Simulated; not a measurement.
BaNi2P2:

```
Ba Ni P
1.0
    -1.95475    1.95475    6.04113
     1.95475   -1.95475    6.04113
     1.95475    1.95475   -6.04113
Ba Ni P
1 2 2
Cartesian
  0.0000 0.0000 0.0000
  1.9547 0.0000 3.0206
  0.0000 1.9547 3.0206
  0.0000 0.0000 4.0987
  0.0000 0.0000 7.9836
```

The cell is a database's computed one.

| Item | Value |
| --- | --- |
| Program | unnamed code |
| Task | single point |
| Functional | PBE |
| Potentials or basis | built-in PAW |
| Cutoff | 420 eV (not typed: the program's choice for these potentials) |
| k mesh | 10 × 10 × 10 |
| Occupations | fermi-dirac, width 0.05 eV |
| Spin | collinear spin, ferromagnetic start |
| Starting moments | [0.0, 1.0, 1.0, 0.0, 0.0] μB |

On this cell: pressure 1.4 GPa; largest force 0.379 eV/Å; net moment 0.00 μB per cell; band gap on the k mesh none (metal or under the smearing width).

The same run follows on a disturbed copy (atoms moved at random, drawn with an rms of 0.05 Å):

```
Ba Ni P
1.0
    -1.95475    1.95475    6.04113
     1.95475   -1.95475    6.04113
     1.95475    1.95475   -6.04113
Ba Ni P
1 2 2
Direct
  0.00289 0.00250 0.01146
  0.26050 0.76238 0.52290
  0.74341 0.23707 0.48292
  0.33955 0.34086 0.00797
  0.67768 0.66081 0.02051
```

Q: What does the disturbed cell give?

A: The energy (extrapolated to zero smearing) moves by +7.9 meV/atom; pressure 1.8 GPa; largest force 0.696 eV/Å; net moment 0.00 μB per cell; band gap on the k mesh none (metal or under the smearing width).

Forces in eV/Å, atoms in the order of the input:
```
Ba  -0.027  0.038  0.081
Ni  -0.302  0.208 -0.233
Ni   0.447  0.328 -0.111
P    0.252 -0.242  0.602
P   -0.369 -0.332 -0.339
```

Stress tensor (GPa, compression positive):
```
2.53 0.16 1.06
0.16 2.21 0.01
1.06 0.01 0.73
```

Caveats: the starting moments weren't kept.

Cost: of two timed runs behind this (PBE single point; inputs of 5 atoms), the shorter needed 31 s of wall time and the longer 4.1 min, on 2 threads of Intel Xeon at 2.7 GHz. Launch command: `dft run input.yaml --threads 2 --pin off --max-ram 5120MiB --backend cpu --events-out ev --progress --plain --runs-dir out`. The hosts were shared, and the program was a development build.
